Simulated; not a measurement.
# TiRu: a single-point run

The task is a single-point run on TiRu. The structure is shown as the input types it.

Program: an electronic-structure code. Level of theory: DFT, PBE, all-electron LAPW, scalar-relativistic. These are calculated values, not measurements.

### 1 The structure to begin with

Symmetry: Pm-3m, No. 221, cubic system. Conventional cell: a = 3.067 Å, b = 3.067 Å, c = 3.067 Å, α = 90.00°, β = 90.00°, γ = 90.00°. Ti (site symmetry m-3m) is surrounded by 8 Ru at 2.66 Å. Ru (site symmetry m-3m) has 8 Ti at 2.66 Å in its first shell of neighbours.

Coordinates:

```
Ti Ru
1.0
     3.06700    0.00000    0.00000
     0.00000    3.06700    0.00000
     0.00000    0.00000    3.06700
Ti Ru
1 1
Direct
  0.50000 0.50000 0.50000
  0.00000 0.00000 0.00000
```

### 2 The run

input.yaml reads:

```yaml
crystal:
  lattice:
    - [3.067, 0.0, 0.0]
    - [0.0, 3.067, 0.0]
    - [0.0, 0.0, 3.067]
  atoms:
    - { symbol: Ti, position: [0.5, 0.5, 0.5] }
    - { symbol: Ru, position: [0.0, 0.0, 0.0] }
kpoints:
  mp_grid: { grid: [12, 12, 12] }
scf:
  occupations: { method: fermi_dirac, width: 0.05 }
  convergence: { dr2_threshold: 1.0e-14 }
  max_iter: 80
hamiltonian:
  xc: pbe
  pseudopotentials:
    kind: all_electron
    lapw: { basis_error: 0.0005 }
    nuclear_model: point
output:
  forces: true
  stress: true
  eigenvalues: true
```

The run is started by

```
$ dft run input.yaml --threads 1 --pin off --max-ram 2048MiB --backend cpu --events-out ev --progress --plain --runs-dir out
```

Q: Will this input give a usable result? If not, why, and what should change?

The program finished normally. That alone doesn't make the input a sound one.

The suspect setting: scf.convergence.dr2_threshold is 1.0e-14. What could go wrong: threshold needlessly tight. Once met, so tight a threshold does no harm; it costs cycles.

To check: delete scf.convergence.dr2_threshold (the default then holds).

Timing: of two timed runs behind this (inputs of 2 atoms), the shorter took 28 s of wall time and the longer 38 s, on one thread of Arm Neoverse V1. The hosts were shared with other jobs. The program was a development build.
